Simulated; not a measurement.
Light or heavy electrons for an n-channel?

Plane-wave DFT, PBE, scalar-relativistic PAW potentials, cutoff 420 eV, no spin-orbit coupling; no spin polarisation. Relaxed crystals whose conduction band edge is a single valley at Γ; masses by central differences along the Cartesian axes of the standard setting.

```csv
crystal,gap (eV),gap kind,m_x,m_y,m_z (mₑ)
Ga₂O₃ (C2/m),2.01,indirect,0.22,0.231,0.211
InGaO₃ (P6_3/mmc),1.34,indirect,0.19,0.19,0.16
AlN (P6_3mc),4.03,direct,0.296,0.296,0.282
Ga₂Se₃ (Cc),1.04,direct,0.16,0.162,0.124
```

Q: Take a film 7 nm thick, normal along z, current along x, at 300 K. Work out the injection velocity, the density-of-states capacitance and the confinement shift.

A: For a non-degenerate gas v_T = √(2k_BT/πm_x) = 5.38×10⁶ cm/s ÷ √(m_x/mₑ); one valley with both spins has C_Q = e²√(m_x m_y)/πħ² = 66.9 μF/cm² × √(m_x m_y)/mₑ; hard walls lift the first subband by ħ²π²/(2m_z t²) = 376 meV nm² ÷ (t² m_z/mₑ).
| crystal | v_T (10⁷ cm/s) | C_Q (μF/cm²) | shift (meV) |
| --- | --- | --- | --- |
| Ga₂O₃ (C2/m) | 1.15 | 15.1 | 36 |
| InGaO₃ (P6_3/mmc) | 1.23 | 12.7 | 48 |
| AlN (P6_3mc) | 0.99 | 19.8 | 27 |
| Ga₂Se₃ (Cc) | 1.34 | 10.8 | 62 |

Q: With a gate oxide of 1 nm equivalent thickness (3.45 μF/cm²), which gives the most current per gate overdrive in the ballistic limit?

A: The gate capacitance is the series value C_G = 1/(1/C_ox + 1/C_Q), and the current goes as C_G v_T: Ga₂Se₃ (Cc) 1.00, InGaO₃ (P6_3/mmc) 0.95, Ga₂O₃ (C2/m) 0.92, AlN (P6_3mc) 0.83 (relative). For an isotropic mass C_G v_T peaks where C_Q = C_ox, at about 0.05 mₑ. This measure doesn't part those within 10 % of the top value: Ga₂Se₃ (Cc), InGaO₃ (P6_3/mmc), Ga₂O₃ (C2/m). C_Q is the degenerate value and v_T the non-degenerate one; at high drain bias only forward-going states fill, which halves C_Q, while degeneracy raises the velocity, so values within about 10 % of each other aren't ranked. Scattering and the charge centroid are left out, and so are side valleys, which confinement lifts less and can make the lowest. Members with gaps over 3 eV here are hard to dope and contact. Semilocal functionals give gaps too small and so, as a rule, masses too light.

Cost: about 27 core-minutes for the runs cited, on Intel Xeon Platinum 8488C (Sapphire Rapids), Arm Neoverse V2 (shared hosts).